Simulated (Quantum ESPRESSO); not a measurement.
YbAl3:

```
Yb Al
1.0
     4.29210    0.00000    0.00000
     0.00000    4.29210    0.00000
     0.00000    0.00000    4.29210
Yb Al
1 3
Direct
  0.00000 0.00000 0.00000
  0.50000 0.00000 0.50000
  0.50000 0.50000 0.00000
  0.00000 0.50000 0.50000
```

The cell comes from a database or a generator and needn't be the stable form of this composition.

Base run:

```yaml
Program: Quantum ESPRESSO 7.5
Functional: rev-vdW-DF2
Potentials_or_basis: SSSP 1.3 efficiency PBE
Cutoff: 748 eV
Density_cutoff: 5987 eV
k_mesh: 6 × 6 × 6
Occupations: fermi-dirac, width 0.05 eV
Spin: collinear spin, ferromagnetic start
Starting_moments: "[1.0, 0.0, 0.0, 0.0] μB"
```

Its results: band gap on the k mesh none (metal or under the smearing width); pressure -3.8 GPa; net moment 0.00 μB per cell.

**Question.** After a change of settings the same cell gave: band gap on the k mesh none (metal or under the smearing width); pressure -0.3 GPa; net moment 0.00 μB per cell. Which change was it?
A. functional from rev-vdW-DF2 to AM05
B. functional from rev-vdW-DF2 to LDA; potentials or basis from SSSP 1.3 efficiency PBE to JTH 2.0 LDA; cutoff from 748 eV to 680 eV; density cutoff from 5987 eV to 4082 eV
C. functional from rev-vdW-DF2 to vdW-DF

**Answer.** C.

Caveats: the potentials were made for another functional, which shifts forces and pressure; some levels on the path didn't converge; spin-orbit coupling is left out, which moves the levels of the heavy elements; without U or exact exchange the f levels are misplaced, which can close gaps and shift moments and volumes.

Wall time of the runs with 4 atoms in the input: LDA band structure, 4.6 min; AM05 band structure, 6.6 min; vdW-DF band structure, 14 min; rev-vdW-DF2 band structure, 14 min. They ran on one thread of AMD EPYC 7B13 (Zen 3). This isn't a like-for-like benchmark. The hosts were shared, so the times are rough.
